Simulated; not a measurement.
Geometry optimisation: input, command and trajectory.

```yaml
crystal:
  lattice:
    - [3.054612485, -1.77166012, 0.0]
    - [3.054612485, 1.77166012, 0.0]
    - [-2.7029504282, 0.0, 9.6659603873]
  atoms:
    - { symbol: Zr, position: [0.72059836, 0.72059836, 0.62067763] }
    - { symbol: Zr, position: [0.27940164, 0.27940164, 0.37932237] }
    - { symbol: Br, position: [0.14094033, 0.14094033, 0.81560392] }
    - { symbol: Br, position: [0.85905967, 0.85905967, 0.18439608] }
basis:
  ecutwfc: 420
kpoints:
  mp_grid: { grid: [12, 12, 4] }
hamiltonian:
  xc: pbe
  dispersion: d3bj
scf:
  occupations: { method: gaussian, width: 0.1 }
output:
  forces: true
  stress: true
  eigenvalues: true
  write_density: true
  write_potential: true
  elf: true
  volumetric_format: npy
relax:
  adjacent_minimum: "off"
  f_tol: 0.02
  max_steps: 70
  cell: { stress_tol: 0.1 }
```

```bash
dft run input.yaml --threads 2 --pin off --max-ram 5120MiB --backend cpu --events-out ev --progress --plain --runs-dir out
```

All numbers below come from DFT PBE+D3(BJ), scalar-relativistic, plane waves, PAW.

Of 9 frames 9 are shown, positions in Å and forces in eV/Å; the SCF threshold varies from step to step. Steps run on the plane waves of an earlier cell, with a Pulay correction in the pressure. The basis is chosen afresh for the last frame, the zero of the energies, and can be on the way; energy and pressure step there, also at an unchanged geometry. The mark taken_back stands on steps that the optimiser undid.

```xyz
4
Lattice="3.0546 -1.7717 0.0000 3.0546 1.7717 0.0000 -2.7029 0.0000 9.6660" Properties=species:S:1:pos:R:3:forces:R:3 pbc="T T T" step=1 free_energy_over_end_meV_per_atom=9.85 pressure_GPa=-1.84
Zr    2.7246    0.0000    5.9994   -0.0030    0.0000   -0.0180
Zr    0.6816    0.0000    3.6665    0.0030    0.0000    0.0180
Br   -1.3435    0.0000    7.8836   -0.0060    0.0000   -0.0140
Br    4.7498    0.0000    1.7824    0.0060    0.0000    0.0140
4
Lattice="2.9386 -1.7007 0.0033 2.9386 1.7007 0.0033 -2.5899 0.0000 9.3855" Properties=species:S:1:pos:R:3:forces:R:3 pbc="T T T" step=2 free_energy_over_end_meV_per_atom=19.00 pressure_GPa=2.90 taken_back
Zr    2.6176    0.0000    5.8628    0.0220    0.0000    0.3580
Zr    0.6697    0.0000    3.5293   -0.0220    0.0000   -0.3580
Br   -1.3005    0.0000    7.8007   -0.0140    0.0000   -0.1710
Br    4.5878    0.0000    1.5914    0.0140    0.0000    0.1710
4
Lattice="3.0153 -1.7475 0.0051 3.0153 1.7475 0.0051 -2.6521 0.0000 9.4922" Properties=species:S:1:pos:R:3:forces:R:3 pbc="T T T" step=3 free_energy_over_end_meV_per_atom=2.23 pressure_GPa=-0.39
Zr    2.6927    0.0000    5.9227    0.0100    0.0000    0.0090
Zr    0.6857    0.0000    3.5797   -0.0100    0.0000   -0.0090
Br   -1.3265    0.0000    7.8133   -0.0110    0.0000   -0.0210
Br    4.7050    0.0000    1.6891    0.0110    0.0000    0.0210
4
Lattice="3.0165 -1.7502 0.0330 3.0165 1.7502 0.0330 -2.5648 0.0000 9.2742" Properties=species:S:1:pos:R:3:forces:R:3 pbc="T T T" step=4 free_energy_over_end_meV_per_atom=1.25 pressure_GPa=0.13
Zr    2.7292    0.0000    5.8442    0.0030    0.0000    0.0070
Zr    0.7390    0.0000    3.4959   -0.0030    0.0000   -0.0070
Br   -1.3086    0.0000    7.6838   -0.0160    0.0000    0.0200
Br    4.7768    0.0000    1.6563    0.0160    0.0000   -0.0200
4
Lattice="3.0132 -1.7482 0.0736 3.0132 1.7482 0.0736 -2.4336 0.0000 9.2693" Properties=species:S:1:pos:R:3:forces:R:3 pbc="T T T" step=5 free_energy_over_end_meV_per_atom=0.17 pressure_GPa=-0.09
Zr    2.7756    0.0000    5.8994   -0.0040    0.0000    0.0130
Zr    0.8173    0.0000    3.5171    0.0040    0.0000   -0.0130
Br   -1.2847    0.0000    7.6928   -0.0080    0.0000   -0.0230
Br    4.8776    0.0000    1.7236    0.0080    0.0000    0.0230
4
Lattice="3.0121 -1.7453 0.1620 3.0121 1.7453 0.1620 -2.1526 0.0000 9.1841" Properties=species:S:1:pos:R:3:forces:R:3 pbc="T T T" step=6 free_energy_over_end_meV_per_atom=1.41 pressure_GPa=0.22 taken_back
Zr    2.8791    0.0000    5.9709   -0.0020    0.0000    0.0170
Zr    0.9924    0.0000    3.5373    0.0020    0.0000   -0.0170
Br   -1.2368    0.0000    7.6401    0.0330    0.0000   -0.0100
Br    5.1083    0.0000    1.8680   -0.0330    0.0000    0.0100
4
Lattice="3.0140 -1.7451 0.0933 3.0140 1.7451 0.0933 -2.3717 0.0000 9.2730" Properties=species:S:1:pos:R:3:forces:R:3 pbc="T T T" step=7 free_energy_over_end_meV_per_atom=-0.13 pressure_GPa=0.03
Zr    2.7985    0.0000    5.9278    0.0000    0.0000   -0.0070
Zr    0.8578    0.0000    3.5318    0.0000    0.0000    0.0070
Br   -1.2761    0.0000    7.6927   -0.0060    0.0000    0.0090
Br    4.9324    0.0000    1.7670    0.0060    0.0000   -0.0090
4
Lattice="3.0182 -1.7424 0.1127 3.0182 1.7424 0.1127 -2.3140 0.0000 9.2445" Properties=species:S:1:pos:R:3:forces:R:3 pbc="T T T" step=8 free_energy_over_end_meV_per_atom=-0.15 pressure_GPa=-0.04
Zr    2.8226    0.0000    5.9402    0.0020    0.0000   -0.0080
Zr    0.8998    0.0000    3.5298   -0.0020    0.0000    0.0080
Br   -1.2733    0.0000    7.6806    0.0050    0.0000   -0.0160
Br    4.9956    0.0000    1.7894   -0.0050    0.0000    0.0160
4
Lattice="3.0182 -1.7424 0.1127 3.0182 1.7424 0.1127 -2.3140 0.0000 9.2445" Properties=species:S:1:pos:R:3:forces:R:3 pbc="T T T" step=9 free_energy_over_end_meV_per_atom=0.00 pressure_GPa=-0.04
Zr    2.8226    0.0000    5.9402    0.0020    0.0000   -0.0080
Zr    0.8998    0.0000    3.5298   -0.0020    0.0000    0.0080
Br   -1.2733    0.0000    7.6806    0.0050    0.0000   -0.0160
Br    4.9956    0.0000    1.7894   -0.0050    0.0000    0.0160
```

The run took 83 s on 2 threads of AMD EPYC 7B13 (Zen 3), on a shared host, peak memory 0.67 GiB.